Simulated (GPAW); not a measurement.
Crystal: Mg.

```
Mg
1.0
     3.20930    0.00000    0.00000
    -1.60465    2.77934    0.00000
     0.00000    0.00000    5.21030
Mg
2
Direct
  0.66667 0.33333 0.75000
  0.33333 0.66667 0.25000
```

| Property | Result |
| --- | --- |
| Program | GPAW 26.7.0 |
| Task | relaxation of cell and atoms |
| Functional | PBEsol |
| Potentials or basis | PAW data sets generated in the run's folder for this functional |
| Cutoff | 800 eV |
| Basis | pw |
| k mesh | 10 × 10 × 5 |
| Occupations | fermi-dirac, width 0.05 eV |
| Spin | no spin polarisation |

At the start: pressure -1.1 GPa; volume 23.24 Å³/atom.

Task: Where does the relaxation end?

Result: Over 7 steps the energy falls by 5.6 meV/atom and the volume is 22.59 Å³/atom (-2.8 %); space group P6_3/mmc (No. 194, to 0.05 Å).

The path:
```
step  energy change (eV)  largest force (eV/Å)  pressure (GPa)  volume (Å³)
   1              0.0000                0.0000           -1.07        46.47
   2             -0.0013                0.0000           -0.96        46.32
   3             -0.0086                0.0000            0.36        44.68
   4             -0.0088                0.0000            0.26        44.80
   5             -0.0101                0.0000           -0.02        45.14
   6             -0.0110                0.0000           -0.11        45.26
   7             -0.0111                0.0000           -0.04        45.17
```

Final structure:
```yaml
crystal:
  lattice:
    - [3.14879, 0.00000, 0.00000]
    - [-1.57440, 2.72693, 0.00000]
    - [0.00000, 0.00000, 5.26098]
  atoms:
    - { symbol: Mg, position: [0.66667, 0.33333, 0.75000] }
    - { symbol: Mg, position: [0.33333, 0.66667, 0.25000] }
```

Caveat: the real-space grid changes only in steps as the cell moves.

Cost: the PBEsol cell relaxation behind this (2 atoms in its input) took 3.7 min (wall time) on one thread of Arm Neoverse V1. The host was shared with other jobs, which can slow a run.
